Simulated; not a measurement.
Stress against strain in LaMg

```
CELL_PARAMETERS angstrom
3.96500 0.00000 0.00000
0.00000 3.96500 0.00000
0.00000 0.00000 3.96500
ATOMIC_POSITIONS crystal
La 0.50000 0.50000 0.50000
Mg 0.00000 0.00000 0.00000
```

Atoms are numbered in the order listed.

The geometry is COD entry 9008820, unchecked; take it as a test cell.

No spin–orbit coupling, which matters for the heavy atoms here.

All numbers below come from DFT, LDA, all-electron LAPW, scalar-relativistic.

Sampling and basis: a Γ-centred 10×10×10 k mesh, Fermi–Dirac smearing of 0.08 eV, basis error target 0.25 meV/atom, no spin polarisation.

The strain is applied along the Cartesian axes of the cell as listed (γ is the engineering shear, twice εxy = εyz = εzx). Fractional coordinates are held (clamped ions).

σ is the change of stress from the unstrained cell, whose pressure is -2.71 GPa (positive in compression); in σ tension is positive, so slopes are stress–strain coefficients at that pressure. In a metal the k mesh adds noise.

Only quantities that a quadratic follows smoothly over the whole series are listed; rougher ones are left out.

```
      γ  σxy (GPa)
-0.0200      -0.71
-0.0100      -0.35
 0.0000       0.00
 0.0200       0.65
```

Fit the series and read off the stiffness at zero strain.

Least-squares fits y = p0 + p1 x + p2 x² to the rows give σxy (GPa): p1 = 34, p2 = -73. So C44 (clamped ions) = 34 GPa.

One run, at γ = 0.0100, is withheld. Predict its row.

The fits give 0.33; the run gave 0.33.

Time and hardware: 5 timed runs behind this (inputs of 2 atoms) needed 17 to 27 s of wall time each (median 25 s), on one thread of Arm Neoverse V2. Launch command: `dft run input.yaml --threads 1 --pin off --max-ram 3072MiB --backend cpu --events-out ev --progress --plain --runs-dir out`. The hosts were shared with other jobs. The program was a development build.
